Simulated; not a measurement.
The system is CsAuBr3.

```xyz
10
Lattice="-3.8796 3.8796 5.6540 3.8796 -3.8796 5.6540 3.8796 3.8796 -5.6540" Properties=species:S:1:pos:R:3 pbc="T T T"
Au    0.0000    0.0000    5.6540
Au    0.0000    0.0000    0.0000
Cs    3.8796    0.0000    2.8270
Cs    0.0000    3.8796    2.8270
Br    0.0000    0.0000    3.2544
Br    0.0000    0.0000    8.0535
Br   -2.1571    2.1571    5.6540
Br    2.1571    2.1571    5.6540
Br    2.1571   -2.1571    5.6540
Br    1.7225    1.7225    0.0000
```

Base run:

| Quantity | Value |
| --- | --- |
| Program | unnamed code |
| Functional | PBEsol |
| Potentials or basis | built-in PAW |
| Cutoff | 420 eV |
| Density cutoff | 1680 eV |
| k mesh | 5 × 5 × 5 |
| Occupations | fermi-dirac, width 0.05 eV |
| Spin | no spin polarisation |

Its results: band gap on the k mesh 0.95 eV, direct; pressure 0.5 GPa; largest force 0.501 eV/Å.

Problem. The run is repeated on the same cell with these changes: functional from PBEsol to LDA. What comes out?

Solution. Band gap on the k mesh 0.95 eV, direct; pressure -1.1 GPa; largest force 0.395 eV/Å.

LDA binds more tightly than PBEsol, so the same cell stands under less pressure.

Caveats: the k mesh misses the band edges, so the gap on the mesh is wider than the one along the path; spin-orbit coupling is left out, which moves the levels of the heavy elements; the PAW data sets come from PBE, with cores solved anew for the run's functional, which leaves a small shift of forces and pressure.

Not every run made on this cell is shown here.

Wall time of the runs with 10 atoms in the input: PBEsol band structure, 47 s on 4 threads of AMD EPYC 7R43 (Zen 3); LDA band structure, 61 s on 4 threads of Intel Xeon at 2.5 GHz (Skylake/Cascade Lake). Launch command: `dft run input.yaml --threads 4 --pin off --max-ram 11264MiB --backend cpu --events-out ev --progress --plain --runs-dir out`. This isn't a like-for-like benchmark. The hosts were shared, so the times are rough. The program was a development build.
